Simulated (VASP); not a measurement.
# CaH₂O₂ in VASP 6.6.1, single-point calculation

INCAR

```
NSW = 0
LWAVE = .FALSE.
PREC = Accurate
IMIX = 1
AMIX = 0.2
LASPH = .TRUE.
ENCUT = 520
IBRION = -1
EDIFF = 1E-7
ISMEAR = -1
LREAL = .FALSE.
ISIF = 2
NELM = 120
NBANDS = 20
SIGMA = 0.02
GGA = PE
LCHARG = .FALSE.
```

KPOINTS

```
KPOINTS created by Atomic Simulation Environment
0
Gamma
12 12 6
0 0 0
```

POSCAR

```
Ca H  O
 1.0000000000000000
     3.4716947083662775    0.0000000000000000    0.0000000000000000
    -1.7358473541831387    3.0065758116292045    0.0000000000000000
     0.0000000000000000    0.0000000000000000    4.8387441274000000
 Ca  H   O
   1   2   2
Cartesian
  0.0000000000000000  0.0000000000000000  0.0000000000000000
  0.0000000000000000  2.0043838744194691  2.6931171436245531
  1.7358473541831390  1.0021919372097345  2.1456269837754469
  0.0000000000000000  2.0043838744194691  3.6562645903003568
  1.7358473541831390  1.0021919372097345  1.1824795370996437
```

The recommended PBE PAW datasets give the neutral cell 24 valence electrons.

Command

```
mpirun -np 1 vasp_std
```

OSZICAR

```
N       E                     dE             d eps       ncg     rms          rms(c)
DAV:   1     0.186708805384E+03    0.18671E+03   -0.12677E+04  4000   0.117E+03
DAV:   2    -0.206784304900E+02   -0.20739E+03   -0.20027E+03  4880   0.312E+02
DAV:   3    -0.314190972432E+02   -0.10741E+02   -0.10689E+02  4792   0.748E+01
DAV:   4    -0.318049318026E+02   -0.38583E+00   -0.38525E+00  6388   0.111E+01
DAV:   5    -0.318082158552E+02   -0.32841E-02   -0.32839E-02  4728   0.110E+00    0.118E+01
DAV:   6    -0.289675740437E+02    0.28406E+01   -0.37941E+00  4356   0.126E+01    0.651E+00
DAV:   7    -0.282528113805E+02    0.71476E+00   -0.12482E+00  4700   0.719E+00    0.421E+00
DAV:   8    -0.280660441364E+02    0.18677E+00   -0.29358E-01  4856   0.318E+00    0.324E+00
DAV:   9    -0.280021291198E+02    0.63915E-01   -0.53931E-02  4804   0.136E+00    0.264E+00
DAV:  10    -0.279747313963E+02    0.27398E-01   -0.15486E-02  5112   0.769E-01    0.216E+00
...
DAV:  40    -0.279548075748E+02   -0.11478E-05   -0.15694E-07  3724   0.244E-03    0.471E-03
DAV:  41    -0.279548084072E+02   -0.83240E-06   -0.11516E-07  3632   0.211E-03    0.391E-03
DAV:  42    -0.279548090102E+02   -0.60296E-06   -0.83218E-08  3580   0.179E-03    0.325E-03
DAV:  43    -0.279548094463E+02   -0.43614E-06   -0.60216E-08  3564   0.152E-03    0.270E-03
DAV:  44    -0.279548097612E+02   -0.31486E-06   -0.43776E-08  3532   0.129E-03    0.225E-03
DAV:  45    -0.279548099882E+02   -0.22703E-06   -0.31857E-08  3424   0.109E-03    0.187E-03
DAV:  46    -0.279548101515E+02   -0.16327E-06   -0.23176E-08  3416   0.928E-04    0.156E-03
DAV:  47    -0.279548102687E+02   -0.11724E-06   -0.16854E-08  3336   0.787E-04    0.130E-03
DAV:  48    -0.279548103526E+02   -0.83933E-07   -0.12230E-08  3148   0.668E-04
   1 F= -.27954810E+02 E0= -.27954810E+02  d E =-.348676E-13
```

From OUTCAR

```
k-points           NKPTS =    100   k-points in BZ     NKDIM =    100   number of bands    NBANDS=     20

   NELECT =      24.0000    total number of electrons

   dimension x,y,z NGX =    28 NGY =   28 NGZ =   36
   dimension x,y,z NGXF=    56 NGYF=   56 NGZF=   72

  energy-cutoff  :      520.00
  volume of cell :       50.51
      direct lattice vectors                 reciprocal lattice vectors
     3.471694708  0.000000000  0.000000000     0.288043761  0.166302143  0.000000000
    -1.735847354  3.006575812  0.000000000     0.000000000  0.332604286  0.000000000
     0.000000000  0.000000000  4.838744127     0.000000000  0.000000000  0.206665195

 k-points in reciprocal lattice and weights: KPOINTS created by Atomic Simulation Env
   0.00000000  0.00000000  0.00000000       0.001
   0.08333333 -0.00000000  0.00000000       0.007
   0.16666667  0.00000000  0.00000000       0.007
   0.25000000  0.00000000  0.00000000       0.007
   0.33333333  0.00000000  0.00000000       0.007
   0.41666667 -0.00000000  0.00000000       0.007
   0.50000000  0.00000000  0.00000000       0.003
   0.08333333  0.08333333  0.00000000       0.007
   ...

 E-fermi :   0.6348

 k-point     1 :       0.0000    0.0000    0.0000
  band No.  band energies     occupation
      1     -36.8169      2.00000
      2     -18.5284      2.00000
      3     -17.7052      2.00000
      4     -17.7052      2.00000
      5     -17.4740      2.00000
      6     -15.9423      2.00000
      7      -5.5934      2.00000
      8      -3.3716      2.00000
      9      -1.0462      2.00000
     10      -1.0462      2.00000
     11       0.1176      2.00000
     12       0.1176      2.00000
     13       4.7013      0.00000
     14       7.6073      0.00000
     15       8.2125      0.00000
     16       8.2125      0.00000
     17       8.6589      0.00000
     18       9.9918      0.00000
     19       9.9918      0.00000
     20      13.4895      0.00000

 k-point     2 :       0.0833   -0.0000    0.0000
  band No.  band energies     occupation
      1     -36.8130      2.00000
      2     -18.5006      2.00000
      3     -17.9318      2.00000
      4     -17.7125      2.00000
      5     -17.2495      2.00000
      6     -15.9831      2.00000
      7      -5.5294      2.00000
      8      -3.4262      2.00000
      9      -1.0386      2.00000
     10      -1.0267      2.00000
     11      -0.0756      2.00000
     12       0.0805      2.00000
     13       4.9377      0.00000
     14       7.5855      0.00000
     15       7.7855      0.00000
     16       8.2886      0.00000
     17       9.1572      0.00000
     18      10.0271      0.00000
     19      10.1476      0.00000
     20      13.5167      0.00000

 k-point     3 :       0.1667    0.0000    0.0000
  band No.  band energies     occupation
      1     -36.8023      2.00000
      2     -18.4301      2.00000
      3     -18.2136      2.00000
      4     -17.7324      2.00000
      5     -16.9671      2.00000
      6     -16.0945      2.00000
      7      -5.3532      2.00000
      8      -3.5729      2.00000
      9      -1.0330      2.00000
     10      -0.9722      2.00000
     11      -0.5211      2.00000
     12      -0.0207      2.00000
     13       5.5156      0.00000
     14       7.2220      0.00000
     15       7.6952      0.00000
     16       8.5037      0.00000
     17       9.6427      0.00000
     18      10.1299      0.00000
     19      10.6766      0.00000
     20      13.5899      0.00000

 ...

  Total        2.2633546      2.2633546      1.8479649      0.0000000      0.0000000      0.0000000
  in kB       71.7987439     71.7987439     58.6216391      0.0000000      0.0000000      0.0000000
  external PRESSURE =      67.4063756 kB  Pullay stress =       0.0000000 kB

 POSITION                                       TOTAL-FORCE (eV/Angst)
 -----------------------------------------------------------------------------------
      0.00000      0.00000      0.00000        -0.000000     -0.000000     -0.000000
      0.00000      2.00438      2.69312        -0.000000      0.000000     -0.482074
      1.73585      1.00219      2.14563        -0.000000     -0.000000      0.482074
      0.00000      2.00438      3.65626         0.000000     -0.000000      0.382608
      1.73585      1.00219      1.18248        -0.000000     -0.000000     -0.382608
 -----------------------------------------------------------------------------------
    total drift:                               -0.000000     -0.000000     -0.000000

  FREE ENERGIE OF THE ION-ELECTRON SYSTEM (eV)
  ---------------------------------------------------
  free  energy   TOTEN  =       -27.9548103526 eV

  energy  without entropy=      -27.9548103526  energy(sigma->0) =      -27.95481035
```

It converged. Results: gap between bands v and c on the k mesh 4.58 eV; least direct gap on the k mesh 4.58 eV; pressure 6.7 GPa; largest force 0.48 eV/Å. Band v is the last that the valence electrons fill when counted band by band, and c is the next.

On sound settings PBE gives a gap of 4.58 eV on its mesh and a pressure of 6.7 GPa for the intended cell.

The run took about 3.7 min on one core of a shared host (Intel Xeon Platinum 8488C) and held 0.24 GiB at most.
